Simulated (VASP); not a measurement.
Runs of VASP 6.6.1 on MgSiP2. Symmetry: I-42d, No. 122, tetragonal system. Conventional cell: a = 5.721 Å, b = 5.721 Å, c = 10.095 Å, α = 90.00°, β = 90.00°, γ = 90.00°. Around P (site symmetry 2) lie 2 Mg at 2.32 Å and 2 Si at 2.45 Å. Si (site symmetry -4) has 4 P at 2.45 Å as nearest neighbours. Mg (site symmetry -4) has 4 P at 2.32 Å as nearest neighbours. 

```tsv
level	potentials or basis	gap on the mesh (eV)	pressure (GPa)	largest force (eV/Å)
PBEsol	VASP PAW PBE potentials, release 64 (P, Si, Mg)	(c)	1.3	3.98
r2SCAN	VASP PAW PBE potentials, release 64 (P, Si, Mg)	(a)	1.7	4.23
TB-mBJ	VASP PAW PBE potentials, release 64 (P, Si, Mg)	1.35	-	-
LDA	VASP PAW LDA potentials, release 64 (P, Si, Mg)	(b)	-0.5	3.87
```

Alike in all rows: task band structure; no spin polarisation; cell as given; k mesh 8 × 8 × 8; cutoff (eV) 520; smearing gaussian 0.02 eV.

Fill in the values left out.

(a) 0.95; (b) 0.60; (c) 0.62.

Caveats: the PAW data sets were made with another functional, which shifts forces and pressure a little (some runs); forces of over 1 eV/Å show positions far from the minimum, so gaps and moduli don't describe the material at rest (some runs).

Runs at the PBE level aren't shown here.

Wall time of the runs with 8 atoms in the input: LDA band structure, 6.5 min; PBEsol band structure, 7.2 min; TB-mBJ band structure, 13 min; r2SCAN band structure, 23 min. They ran on 2 MPI ranks of Intel Xeon Platinum 8375C (Ice Lake). The times give a sense of scale, and aren't a controlled comparison. The hosts were shared with other jobs, which can slow a run.
